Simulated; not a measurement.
**Ni, single point**

Ni is taken as a measured crystal structure (space group Fm-3m), 1 atom in the cell. The computed pressure is over 10 GPa in size, so the cell is far from the computed equilibrium volume. Source: COD entry 2102287; it may be a high-temperature, high-pressure or metastable form.

All numbers below come from DFT, r2SCAN, PAW, plane waves, scalar-relativistic in a development build ahead of 0.2.0.

The input:

```yaml
crystal:
  lattice:
    - [0.0, 1.7737, 1.7737]
    - [1.7737, 0.0, 1.7737]
    - [1.7737, 1.7737, 0.0]
  atoms:
    - { symbol: Ni, position: [0.0, 0.0, 0.0], spin: 2.0 }
magnetization:
  spin_polarized: true
hamiltonian:
  xc: r2scan
  pseudopotentials: { kind: paw }
basis:
  ecutwfc: 500
kpoints:
  mp_grid: { grid: [13, 13, 13] }
scf:
  occupations: { method: gaussian, width: 0.1 }
  lower_state_search: "off"
  convergence: { dr2_threshold: "1e-2 eV" }
output:
  forces: true
  stress: true
```

Launched as:
```sh
dft run input.yaml --threads 2 --pin off --max-ram 5120MiB --backend cpu --events-out ev --progress --plain --runs-dir out
```

What the program printed (shortened):

```
Warning: scf.convergence.dr2_threshold = 1e-2 eV is looser than this run's default, which is 1e-7 eV or tighter. The error in the forces grows as the threshold's square root, so leave the key out unless less accurate forces are enough
Warning: output.stress: scf.convergence.dr2_threshold = 1e-2 eV is looser than the 1e-10 eV advised for a printed stress (1e-10 eV for each atom of the cell: 1). [...]
Pseudopotentials: kind: paw
Pseudopotential: Ni, paw, valence charge 18, recommended cutoff 500 eV (meta_gga), Ni.paw
Functional definition: r2SCAN
Crystal: 1 atoms, lattice volume = 11.160 Å³
Basis set: ecut = 500 eV, 283 PW (Γ), exchange–correlation on 80×80×80 points (64 copies of the dense FFT grid, shifted against one another)
Bands: 14, of which v1, the nominal top of the filled ones, is band 9 counted from 1 (8 counted from 0)
Symmetry: 48 space group operations
Space group: Fm-3m (ITA 225), of the structure as read, at distance tolerance 2.2e-5 Å
Magnetic group: BNS 225.116 (UNI 1618), of the structure as read, at distance tolerance 2.2e-5 Å
k-points: 84 of 2197
Non-local potential: Ni, projectors of the file, l = 0: 3, l = 1: 2, l = 2: 3, l = 3: 1
PAW frozen core: Ni, regenerated for the run's functional (the file was generated under x = pbe(κ = 0.804, μ = 0.2195149727645171), c = pbe(β = 0.06672455060314922))
Initial density: superposition of atomic densities (chi_scale 0.1, normalization cell)
Starting moments: Σ|m| = 2 μB on 1 of 1 site
Initial wavefunctions: pseudopotential atomic-orbital guess
Functional: x = r2scan, c = r2scan; τ floored in thin density (d = 2e-4 eV/Å³)
iter 1 solved again at ethr=2.57e-4 eV; its pass at ethr=3.10e-3 eV (dr2=4.63e-2 eV) is discarded
SCF iter   1: F=-5845.188395 eV  HF=-5844.861797 eV  |F-HF|=3.27e-1  |Δ(HF+E_count)|=         —  Δρ=1.19e-1 (↑9.25e-2 ↓1.19e-1)  dr2=4.57e-2  dr2_τ=1.77e-2  dr2_m=1.13e0  M=0.987 μB ∫|m|=1.151 μB  β_m=0.59  ethr=2.57e-4  ⟨swp⟩=1.0  Hψ=15951  notcnv=0
Mixer restart at iter 1: flushing history
preconditioner: auto → none  [metal: Δε(μ)=0.018 eV  Ē_g=17.499 eV  σ=0.100 eV  W_gap=0.10  n_scr=0 (ndim 8)  ℏωp=35.1 eV  f_vac=0.000  D(μ)=1.59/eV (n_scr^D=26)]
spin-set hold released at iteration 1 (the charge has settled, or the pull on large starting moments outlasts its swing): the magnetisation degrees of freedom join the quasi-Newton model from the next iteration; the mixer history was flushed
SCF iter   2: F=-5845.221328 eV  HF=-5845.012562 eV  |F-HF|=2.09e-1  |Δ(HF+E_count)|=   1.51e-1  Δρ=5.30e-2 (↑4.07e-2 ↓5.30e-2)  dr2=1.10e-2  dr2_τ=1.16e-3  dr2_m=2.17e-1  M=0.955 μB ∫|m|=1.140 μB  β_m=1.20  ethr=2.54e-4  ⟨swp⟩=2.5  Hψ=4850  notcnv=0  κ⁻¹=1.0e0(r=1)
SCF iter   3: F=-5845.246366 eV  HF=-5845.070665 eV  |F-HF|=1.76e-1  |Δ(HF+E_count)|=   5.81e-2  Δρ=1.25e-2 (↑6.34e-3 ↓1.25e-2)  dr2=7.27e-3  dr2_τ=1.09e-4  dr2_m=2.80e-3  M=0.880 μB ∫|m|=1.115 μB  β_m=1.20  ethr=6.12e-5  ⟨swp⟩=2.0  Hψ=4706  notcnv=0  κ⁻¹=1.0e-2(r=2)
SCF iter   4: F=-5845.252664 eV  HF=-5845.128497 eV  |F-HF|=1.24e-1  |Δ(HF+E_count)|=   5.78e-2  Δρ=9.91e-3 (↑5.59e-3 ↓9.91e-3)  dr2=3.88e-3  dr2_τ=8.15e-5  dr2_m=1.89e-3  M=0.866 μB ∫|m|=1.100 μB  β_m=1.20  ethr=4.04e-5  ⟨swp⟩=4.0  Hψ=7104  notcnv=0  κ⁻¹=7.0e-4(r=3)
SCF iter   5: F=-5845.263816 eV  HF=-5845.242226 eV  |F-HF|=2.16e-2  |Δ(HF+E_count)|=   1.14e-1  Δρ=4.31e-3 (↑2.88e-3 ↓4.31e-3)  dr2=8.93e-4  dr2_τ=2.29e-5  dr2_m=5.09e-4  M=0.832 μB ∫|m|=1.041 μB  β_m=1.20  ethr=2.16e-5  ⟨swp⟩=4.1  Hψ=7541  notcnv=0  κ⁻¹=1.8e-4(r=4)
SCF iter   6: F=-5845.266564 eV  HF=-5845.265500 eV  |F-HF|=1.06e-3  |Δ(HF+E_count)|=   2.33e-2  Δρ=2.62e-3 (↑2.62e-3 ↓2.35e-3)  dr2=1.68e-5  dr2_τ=2.75e-6  dr2_m=6.22e-4  M=0.805 μB ∫|m|=0.990 μB  β_m=1.20  ethr=4.96e-6  ⟨swp⟩=4.0  Hψ=7352  notcnv=0  κ⁻¹=1.5e-4(r=5)
SCF iter   7: F=-5845.266587 eV  HF=-5845.264423 eV  |F-HF|=2.16e-3  |Δ(HF+E_count)|=   1.08e-3  Δρ=3.36e-4 (↑2.77e-4 ↓3.36e-4)  dr2=8.92e-6  dr2_τ=3.37e-7  dr2_m=1.62e-6  M=0.802 μB ∫|m|=0.988 μB  ethr=9.32e-8  ⟨swp⟩=1.6  Hψ=9251  notcnv=0
SCF 1 converged in 7 iterations: F = -5845.266587 eV  dr2 = 8.92e-6
  greatest PAW one-centre occupation: 1.002 electrons in one spin orbital (limit 2), on the Ni atom at site 0 (counted from 0), in its partial waves of l = 1
this state was not tested for a lower state beside it, because the mixer in use, unlike msr1, does not test its closes by its own steps (another_mixer; see scf.mixing.algorithm and scf.lower_state_search)
SCF converged after 7 iterations
Magnetization: 0.8024 μB (9.4012 up, 8.5988 down)
Absolute magnetization: 0.9889 μB (∫|ρ↑−ρ↓|, with the PAW one-centre terms)
Spin contamination: 0.0253 ħ² per cell (⟨S²⟩ above its minimum at these occupations)
Per-site moments (μB) at R_I (Å): [(0.8754, 1.0347)]
Free energy (F): -5845.266587 eV
Harris-Foulkes:  -5845.264423 eV  (|F-HF|=2.16e-3)
Internal energy: -5845.259746 eV  (E = F + TS)
E sigma→0 (E₀):  -5845.263167 eV
Entropy (-TS):   -0.006841 eV (-6.841 meV/atom)
Fermi energy:    17.592380 eV
--- Per-component energies (eV) ---
  E_band       = -320.372370
  E_kinetic    = 280.920782
  E_local      = -3483.971799  (includes V_loc(G=0)·N_el)
  E_nonlocal   = 640.386591
  E_hartree    = 1455.228012
  E_xc         = -78.359286
  E_vxc        = -116.316224  (∫ρ·V_xc dr)
  E_paw        = -1644.194660  (= ΣΔE_a)
  E_vpaw       = -560.447279  (= ΣTr[D̂ρ^β])
  E_aug_tail   = 0.000217  (compensation charges beyond the density's cutoff)
  E_vtau       = 8.619415  (kinetic-family band-sum trace: ∫τ·v_τ [+ j·A + Jᵃ·Aᵃ] dr)
  E_ewald      = -3014.969534
  E_core_change = -0.300069  (= ΣΔE_core)
  E_smearing   = -0.006841  (= −TS)
  E_closure    = -0.000000  (closes the sum)
  Σ components = -5845.266587   (vs F -5845.266587, Δ=0.00e0)
--- Forces (eV/Å), atoms counted from 1 ---
  atom   1  Ni    -0.00000000     0.00000000     0.00000000
  max |Σ_I F_I| component: 1.31e-31 eV/Å
--- Stress (GPa, compression-positive) ---
      -10.771762       0.000000      -0.000000
       -0.000000     -10.771762      -0.000000
        0.000000       0.000000     -10.771762
  P = ⅓ Tr σ = -10.7718 GPa (-107.718 kbar)
```

r2SCAN tends to overstate moments and magnetic energies in itinerant metals. With one magnetic atom in the cell its copies can only be parallel; orders in a larger cell may lie lower. Only one magnetic start was run, with no search, so the state need not be the lowest.

One setting is poor on purpose (density-residual threshold 1e-2 eV), but does no harm here: the energy is within 1 meV/atom of the default run's.

The run took 2.7 s on 2 threads of Arm Neoverse V1, with other jobs on the host, peak memory 0.31 GiB.
